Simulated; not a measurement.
The system is Ti2Te2P.

```
Te Ti P
1.0
     1.82518    1.05377    9.94446
    -1.82518    1.05377    9.94446
     0.00000   -2.10754    9.94446
Te Ti P
2 2 1
Direct
  0.77175 0.77175 0.77175
  0.22825 0.22825 0.22825
  0.37784 0.37784 0.37784
  0.62216 0.62216 0.62216
  0.00000 0.00000 0.00000
```

The cell is a database's computed one.

Base run:

| Item | Value |
| --- | --- |
| Program | unnamed code |
| Functional | PBEsol |
| Potentials or basis | built-in PAW |
| Cutoff | 420 eV |
| Density cutoff | 1680 eV |
| k mesh | 6 × 6 × 6 |
| Occupations | fermi-dirac, width 0.05 eV |
| Spin | no spin polarisation |
| Hubbard terms | Ti d U = 4 eV |

Its results: band gap on the k mesh none (metal or under the smearing width); pressure -0.1 GPa; largest force 0.120 eV/Å.

**Question.** The run is repeated on the same cell with these changes: hubbard terms from Ti d U = 4 eV to none; hubbard projectors from ortho-atomic (the default) to none. What comes out?

**Answer.** Band gap on the k mesh none (metal or under the smearing width); pressure -3.1 GPa; largest force 0.193 eV/Å.

Caveats: the PAW data sets come from PBE, with cores solved anew for the run's functional, which leaves a small shift of forces and pressure; U without spin polarisation on a metal has little footing (some runs); the U is typed as a test and isn't derived for this compound (some runs).

Not every run made on this cell is shown here.

Wall times with 5 atoms in the input: PBEsol+U single point, 8.9 s; PBEsol band structure, 16 s. They ran on 2 threads of Arm Neoverse V1. Launch command: `dft run input.yaml --threads 2 --pin off --max-ram 5632MiB --backend cpu --events-out ev --progress --plain --runs-dir out`. The times give a sense of scale, and aren't a controlled comparison. The hosts were shared, so the times are rough. The program was a development build.
